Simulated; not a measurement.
## Gd2CuO4

Computed with an electronic-structure code (plane waves, PAW, 420 eV cutoff): PBE+U (U_eff = 6 eV on Gd 4f, 4 eV on Cu 3d), scalar-relativistic, collinear spin, 10×10×10 k-mesh, Gaussian smearing of 0.05 eV; PAW files: the program's generated set soft_2.

```cif
data_structure
_symmetry_space_group_name_H-M 'I4/mmm'
_symmetry_Int_Tables_number 139
_cell_length_a 3.9274
_cell_length_b 3.9274
_cell_length_c 11.9864
_cell_angle_alpha 90.000
_cell_angle_beta 90.000
_cell_angle_gamma 90.000
_cell_volume 184.89
loop_
_atom_site_label
_atom_site_type_symbol
_atom_site_symmetry_multiplicity
_atom_site_Wyckoff_symbol
_atom_site_fract_x
_atom_site_fract_y
_atom_site_fract_z
_atom_site_occupancy
Gd1 Gd 4 e 0.00000 0.00000 0.34884 1
Cu1 Cu 2 a 0.00000 0.00000 0.00000 1
O1 O 4 d 0.00000 0.50000 0.25000 1
O2 O 4 c 0.00000 0.50000 0.00000 1
```

The chain of runs began from a cell as deposited in COD, expanded in volume.

Magnetic state: ferromagnetic, site spin moments Gd 6.85 μB.

Which orbitals carry the states at the Fermi level, and how many states are there?

Within 0.1 eV of it: O 2p 50 %, Cu 3d 42 % (shares among the projected shells). The density of states at the Fermi level is about 0.73 states/eV per cell, averaged over 0.3 eV.

Density of states (tetrahedra, averaged over 0.4 eV; states/eV per cell of 7 atoms; energy in eV from the Fermi level; projections on Löwdin-orthogonalised atomic orbitals, summed over sites):

```csv
E,total,O 2p,Gd 4f up,Cu 3d up,Cu 3d down,Gd 5d up
-6.45,0.3,0.1,0.0,0.0,0.0,0.0
-6.05,1.4,0.6,0.4,0.1,0.1,0.0
-5.65,35.7,1.3,33.5,0.3,0.3,0.1
-5.25,2.9,1.2,0.4,0.6,0.6,0.0
-4.85,3.0,1.3,0.1,0.7,0.7,0.1
-4.45,8.2,3.1,0.1,2.1,2.1,0.2
-4.05,4.2,1.5,0.0,1.2,1.2,0.1
-3.65,5.4,1.5,0.0,1.8,1.7,0.2
-3.25,5.9,1.9,0.0,1.4,1.6,0.4
-2.85,7.4,4.7,0.1,0.5,0.4,0.6
-2.45,6.9,4.2,0.1,0.7,0.7,0.5
-2.05,7.5,5.0,0.1,0.6,0.6,0.4
-1.65,8.0,5.8,0.0,0.6,0.6,0.3
-1.25,7.3,5.9,0.0,0.3,0.3,0.2
-0.85,9.2,7.7,0.0,0.3,0.4,0.2
-0.45,3.8,2.9,0.0,0.3,0.3,0.1
-0.05,0.8,0.4,0.0,0.2,0.2,0.0
0.35,0.6,0.3,0.0,0.1,0.1,0.0
0.75,0.5,0.3,0.0,0.1,0.1,0.0
1.15,0.4,0.2,0.0,0.1,0.1,0.0
1.55,0.4,0.2,0.0,0.1,0.1,0.0
1.95,0.3,0.2,0.0,0.1,0.1,0.0
2.35,0.0,0.0,0.0,0.0,0.0,0.0
2.75,0.0,0.0,0.0,0.0,0.0,0.0
3.15,0.4,0.1,0.0,0.0,0.0,0.1
3.55,0.9,0.1,0.0,0.0,0.0,0.3
3.95,1.3,0.2,0.0,0.0,0.0,0.4
```

For elements this heavy, spin–orbit coupling would shift levels and gaps; it isn't included here. The run wasn't fully tested for a lower electronic state. Site moments are of spin, integrated over atomic spheres.

Timing: the run behind this (7 atoms in its input, 2 SCF iterations) took 72 s on 4 threads of Intel Xeon Platinum 8488C (Sapphire Rapids), with a peak memory of 2.9 GiB. Launch command: `dft run input.yaml --threads 4 --pin off --max-ram 8192MiB --backend cpu --events-out ev --progress --plain --runs-dir out`. The host was shared, so the time is rough. The program was a development build.
